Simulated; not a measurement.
**Quadrupolar parameters in LiNbO2 under strain**

The cell is a measured structure from the Crystallography Open Database (COD), relaxed with PBE at fixed cell and then changed (z compressed by 1 %, ions relaxed).

```
Li Nb O
1.0
     2.92100    0.00000    0.00000
    -1.46050    2.52966    0.00000
     0.00000    0.00000   10.35441
Li Nb O
2 2 4
Cartesian
  0.0000 0.0000 0.0000
  0.0000 0.0000 5.1772
  0.0000 1.6864 7.7658
  1.4605 0.8432 2.5886
  0.0000 1.6864 1.2669
  1.4605 0.8432 6.4441
  0.0000 1.6864 3.9103
  1.4605 0.8432 9.0875
```

Sites (sets of like atoms) are named by element and the number of their first atom in this list.

The numbers come from a DFT calculation (PBE, plane waves and PAW, scalar-relativistic, collinear spin, 420 eV cutoff, Γ-centred 12×12×3 k-points, Fermi–Dirac smearing 0.02 eV). Start moments as typed (μB): 2 on each Nb, none on the rest.

C_Q = eQV_zz/h, which is 24.18 MHz for Q = 1 b and V_zz = 10²¹ V/m²; η = (V_xx − V_yy)/V_zz.

⁶Li: I = 1, Q = -0.8080 mb; ⁹³Nb: I = 9/2, Q = -320.0 mb; ¹⁷O: I = 5/2, Q = -25.58 mb. Q values from Pyykkö, Mol. Phys. 116, 1328 (2018).

**Question.** What field gradients does the calculation give at each kind of site?

**Answer.** 

```
site  atoms (order as listed)                     first shell  V_zz (10²¹ V/m²)     η  C_Q (MHz)
  Li                     1, 2                   6 O at 2.11 Å             0.041  0.00     -0.001
  Nb                     3, 4                   6 O at 2.14 Å              4.32  0.00      -33.4
   O               5, 6, 7, 8  3 Li at 2.11 Å, 3 Nb at 2.14 Å             -1.95  0.00       1.21
```

An axis of threefold or higher order runs through Li, Nb and O, so V_zz lies along it and η is zero.

Without spin–orbit coupling (the program notes it for Nb) the gradients can shift by some per cent, and by up to a factor of two, as the program warns. The start moments die out, and the run ends without spin.

The relaxation (3 steps) took 25 s of wall time (24 s of CPU time) and 0.59 GiB at its peak, on 1 thread of Intel Xeon Platinum 8488C (Sapphire Rapids) (x86_64; 16 cores open to the job, memory cap 3.0 GiB, no GPU), a shared host with a load of 0.3 a core.
